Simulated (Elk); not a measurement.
Ge under changes of volume

One of the cells (18.253 Å³/atom); the others are scaled copies at fixed shape and fractional positions:

```
Ge
1.0
     1.48805   -2.59469    0.00000
     1.48805    2.59469    0.00000
     0.00000    0.00000    4.72760
Ge
2
Direct
  0.33345 0.66655 0.25000
  0.66655 0.33345 0.75000
```

This isn't the form of Ge at room conditions, which is diamond.

```yaml
Program: Elk 11.2.3 (patched build)
Functional: PBEsol
Potentials_or_basis: APW+lo converged
rgkmax: 10
k_mesh: 10 × 10 × 6
Occupations: fermi-dirac, width 0.05 eV
Spin: no spin polarisation
```

| volume (Å³/atom) | energy over the lowest point (meV/atom) | largest force (eV/Å) |
| --- | --- | --- |
| 17.158 | 21.88 | 0.003 |
| 17.523 | 10.29 | 0.002 |
| 17.888 | 3.13 | 0.001 |
| 18.253 | 0.00 | 0.001 |
| 18.618 | 0.49 | 0.000 |
| 18.984 | ? | ? |
| 19.349 | 10.89 | 0.001 |

Question: What does the run at 18.984 Å³/atom give?

Answer: Energy over the lowest point 4.22 meV/atom; largest force 0.000 eV/Å.

Worked out: A Birch-Murnaghan fit of order 3 (a polynomial in V^(-2/3)) to the other rows has its minimum at 18.38 Å³/atom with B0 = V·E''(V) = 77 GPa and B' = 4.3 at fixed shape and positions, which overstates the stiffness. It gives 4.23 meV/atom at 18.984 Å³/atom, against the run's 4.22.

Energies are extrapolated to zero smearing.

Caveats: forces at this basis size can be off by some per cent; some core charge leaks from the spheres.

Cost: 7 timed runs behind this (PBEsol equation of state; inputs of 2 atoms) took 2.2 to 2.4 min of wall time each (median 2.3 min), on 2 threads of Arm Neoverse V2. Launch command: `OMP_NUM_THREADS=2 elk`. The hosts were shared with other jobs.
